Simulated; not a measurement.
# NiS under changes of volume

One of the cells (13.291 Å³/atom); the others are scaled copies at fixed shape and fractional positions:

```
CELL_PARAMETERS angstrom
3.40201 0.00000 0.00000
-1.70101 2.94623 0.00000
0.00000 0.00000 5.30416
ATOMIC_POSITIONS crystal
Ni 0.00000 0.00000 0.50000
Ni 0.00000 0.00000 0.00000
S 0.66667 0.33333 0.75000
S 0.33333 0.66667 0.25000
```

| Property | Result |
| --- | --- |
| Program | unnamed code |
| Functional | PBE |
| Potentials or basis | built-in PAW |
| Cutoff | 420 eV (not typed: the program's choice for these potentials) |
| k mesh | 9 × 9 × 5 |
| Occupations | fermi-dirac, width 0.05 eV |
| Spin | collinear spin, ferromagnetic start |
| Starting moments | [1.0, 1.0, 0.0, 0.0] μB |

```tsv
volume (Å³/atom)	energy over the lowest point (meV/atom)	pressure (GPa)
12.749	?	?
13.020	4.31	4.1
13.291	0.00	1.1
13.562	0.56	-1.7
13.834	5.48	-4.1
```

Task: What does the run at 12.749 Å³/atom give?

Result: Energy over the lowest point 14.09 meV/atom; pressure 7.5 GPa.

Worked out: A Birch-Murnaghan fit of order 2 (a polynomial in V^(-2/3)) to the other rows has its minimum at 13.39 Å³/atom with B0 = V·E''(V) = 136 GPa at fixed shape and positions, which overstates the stiffness. It gives 13.96 meV/atom at 12.749 Å³/atom, against the run's 14.09, and -dE/dV = 7.4 GPa, against 7.5.

Energies are extrapolated to zero smearing.

Caveats: the starting moments weren't kept.

Run times: 5 timed runs behind this (PBE single point; inputs of 4 atoms) took 6.9 to 8.9 s of wall time each (median 7.9 s), on one thread of Intel Xeon at 2.3 GHz. Launch command: `dft run input.yaml --threads 1 --pin off --max-ram 3584MiB --backend cpu --events-out ev --progress --plain --runs-dir out`. The hosts were shared, so the times are rough. The program was a development build.
